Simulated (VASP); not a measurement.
Sr3SnO:

```xyz
5
Lattice="5.1200 0.0000 0.0000 0.0000 5.1200 0.0000 0.0000 0.0000 5.1200" Properties=species:S:1:pos:R:3 pbc="T T T"
Sn    0.0000    0.0000    0.0000
Sr    2.5600    2.5600    0.0000
Sr    2.5600    0.0000    2.5600
Sr    0.0000    2.5600    2.5600
O     2.5600    2.5600    2.5600
```

```yaml
Program: VASP 6.6.1
Task: relaxation of cell and atoms
Functional: PBE
Dispersion: TS
Potentials_or_basis: VASP PAW PBE potentials, release 64 (Sn_d, Sr_sv, O)
Cutoff: 600 eV
k_mesh: 5 × 5 × 5
Occupations: fermi-dirac, width 0.05 eV
Spin: no spin polarisation
```

At the start: pressure -3.7 GPa; volume 26.84 Å³/atom.

Task: Where does the relaxation end?

Result: Over 3 steps the energy falls by 32.1 meV/atom and the volume is 24.51 Å³/atom (-8.7 %); space group Pm-3m (No. 221, to 0.05 Å).

The path:
| step | energy change (eV) | largest force (eV/Å) | pressure (GPa) | volume (Å³) |
| --- | --- | --- | --- | --- |
| 1 | 0.0000 | 0.0000 | -3.75 | 134.22 |
| 2 | -0.1604 | 0.0000 | 0.08 | 122.39 |
| 3 | -0.1603 | 0.0000 | 0.02 | 122.54 |

Final structure:
```
Sn Sr O
1.0
     4.96705    0.00000    0.00000
     0.00000    4.96705    0.00000
     0.00000    0.00000    4.96705
Sn Sr O
1 3 1
Direct
  0.00000 0.00000 0.00000
  0.50000 0.50000 0.00000
  0.50000 0.00000 0.50000
  0.00000 0.50000 0.50000
  0.50000 0.50000 0.50000
```

Caveat: atom-pairwise D2, TS and ULG terms overbind metals; pairwise dispersion overbinds metals, which lowers pressure and volume.

Run time: the VASP run behind this (5 atoms in its input) needed 65 s of wall time on one MPI rank of Intel Xeon 6975P-C (Granite Rapids). Command: `mpirun -np 1 vasp_std > vasp.out`. The host was shared with other jobs, which can slow a run.
